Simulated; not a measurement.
## SrO₂: strain energy, fitted

SrO₂, I4/mmm, a = 3.563 Å, c = 6.818 Å. The structure is a Materials Project entry; whether it is the stable form wasn't checked. The program: PBE, PAW, 420 eV, Γ-centred 6×6×4 mesh on 6 atoms, Gaussian smearing 0.02 eV; no spin polarisation. Series: shear of c along a, cell held, atoms relaxed; x is the strain in per cent (engineering shear). y is the free energy over the unstrained cell, V0 = 14.425 Å³/atom. Symmetry makes y even in x.

```tsv
x (%)	y (meV/atom)
0.0	0.00
2.0	?
4.0	1.34
6.0	3.67
8.0	7.11
12.0	17.18
```

Question: Fit y = c2 x² + c4 x⁴ to the other rows, turn c2 into a modulus, and predict the missing energy.

Answer: Least squares on the rows shown. y = 0.099315 x² + 0.00014011 x⁴. In eV per unit strain² c2 is 0.9931; this is the shear stiffness (E = ½ C V0 γ²): 2 × 0.9931 × 160.2 / (14.425) = 22 GPa. With a term in x⁶ added, the coefficient of x² becomes 0.07832, 21 % less, which shows how far this figure hangs on the form. At x = 2.0 the fit asked for gives 0.40 meV/atom. The run gave 0.11 meV/atom, so the fit is 0.29 meV/atom too high, within twice the rms miss on the fitted rows (0.17 meV/atom): the form describes this series only roughly.

Timing: 12 of the runs behind this (inputs of 6 atoms) took 3.6 to 71 s of wall time each (median 24 s), on one thread (processor not recorded). Among them: PBE single point, 3.6 s; PBE relaxation (5 runs), 16 to 71 s each. This isn't a like-for-like benchmark. The program was a development build.
